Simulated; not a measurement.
Stress against strain in CaF2

```xyz
3
Lattice="0.0000 2.7313 2.7313 2.7313 0.0000 2.7313 2.7313 2.7313 0.0000" Properties=species:S:1:pos:R:3 pbc="T T T"
Ca    0.0000    0.0000    0.0000
F     1.3656    1.3656    1.3656
F     4.0969    4.0969    4.0969
```

Atom numbers follow the list: Ca1, F2, F3.

The cell is COD entry 5000222, as deposited and not checked against the literature; nothing was relaxed.

Theory: DFT, PBEsol, all-electron LAPW, scalar-relativistic.

Numerical set-up: a Γ-centred 8×8×8 k mesh, Fermi–Dirac smearing of 0.02 eV, basis error target 1 meV/atom, no spin polarisation.

The strain is applied along the Cartesian axes of the cell as listed (γ is the engineering shear, twice εxy = εyz = εzx). Fractional coordinates are held (clamped ions).

σ is the change of stress from the unstrained cell, whose pressure is -1.91 GPa (positive in compression); in σ tension is positive, so slopes are stress–strain coefficients at that pressure.

Only quantities that a quadratic follows smoothly over the whole series are listed; rougher ones are left out.

```tsv
γ	σxy (GPa)
-0.0300	-1.24
-0.0200	-0.78
-0.0100	-0.37
0.0000	0.00
0.0200	0.64
0.0300	0.91
```

(1) Fit the series and read off the stiffness at zero strain.

(2) One run, at γ = 0.0100, is withheld. Predict its row.

## Answers

(1) Least-squares fits y = p0 + p1 x + p2 x² to the rows give σxy (GPa): p1 = 35.7, p2 = -190. So C44 (clamped ions) = 36 GPa.

(2) The fits give 0.34; the run gave 0.33.

Run times: 7 timed runs behind this (inputs of 3 atoms) needed 12 to 19 s of wall time each (median 12 s), on one thread of Arm Neoverse V1 or Intel Xeon Platinum 8488C (Sapphire Rapids). Launch command: `dft run input.yaml --threads 1 --pin off --max-ram 6144MiB --backend cpu --events-out ev --progress --plain --runs-dir out`. The hosts were shared, and the program was a development build.
